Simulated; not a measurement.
A run of the program is set up as follows.

File input.yaml:

```yaml
crystal:
  lattice:
    - [5.6282, 0.0, 0.0]
    - [-2.8141, 4.8754, 0.0]
    - [0.0, 0.0, 20.09069322]
  atoms:
    - { symbol: O, position: [0.4957618124, 0.4915236247, 0.3981943237] }
    - { symbol: O, position: [0.4957618124, 0.9915236247, 0.3981943237] }
    - { symbol: O, position: [0.9957618124, 0.4915236247, 0.3981943237] }
    - { symbol: O, position: [0.9957618124, 0.9915236247, 0.3981943237] }
    - { symbol: Ni, position: [0.164839808, 0.329679616, 0.4502257095], spin: 1.0 }
    - { symbol: Ni, position: [0.164839808, 0.829679616, 0.4502257095], spin: 1.0 }
    - { symbol: Ni, position: [0.664839808, 0.329679616, 0.4502257095], spin: 1.0 }
    - { symbol: Ni, position: [0.664839808, 0.829679616, 0.4502257095], spin: 1.0 }
    - { symbol: O, position: [0.3339178037, 0.6678356073, 0.5022570953] }
    - { symbol: O, position: [0.3339178037, 0.1678356073, 0.5022570953] }
    - { symbol: O, position: [0.8339178037, 0.6678356073, 0.5022570953] }
    - { symbol: O, position: [0.8339178037, 0.1678356073, 0.5022570953] }
    - { symbol: H, position: [0.8339178037, 0.1678356073, 0.5679591588] }
    - { symbol: H, position: [0.7110632807, 0.0262216797, 0.5679591588] }
hamiltonian:
  xc: pbe
  pseudopotentials: { kind: paw }
magnetization:
  spin_polarized: true
kpoints:
  mp_grid: { grid: [6, 6, 1] }
scf:
  occupations: { method: fermi_dirac, width: 0.05 }
output:
  forces: true
  eigenvalues: true
efield:
  axis: 3
  dipole_correction: true
  ramp_width: 0.04
```

Potentials or basis: built-in PAW.

Run with:

```sh
$ dft run input.yaml --threads 4 --pin off --max-ram 11264MiB --backend cpu --events-out ev --progress --plain --runs-dir out
```

(1) What does it give for the work function of the upper face?

(2) What does it give for the net moment?

(3) What does it give for the work function of the lower face?

(4) Predict the band gap on the k mesh.

Answers

(1) 6.33 eV.

(2) 0.00 μB per cell.

(3) 7.54 eV.

(4) 0.45 eV, indirect (least direct gap 0.62 eV).

Caveat: the starting moments weren't kept.

The PBE single point behind this (14 atoms in its input) took 2.2 min (wall time) on 4 threads of Arm Neoverse V1, with a peak memory of 2 GiB. The host was shared, so the time is rough. The program was a development build.
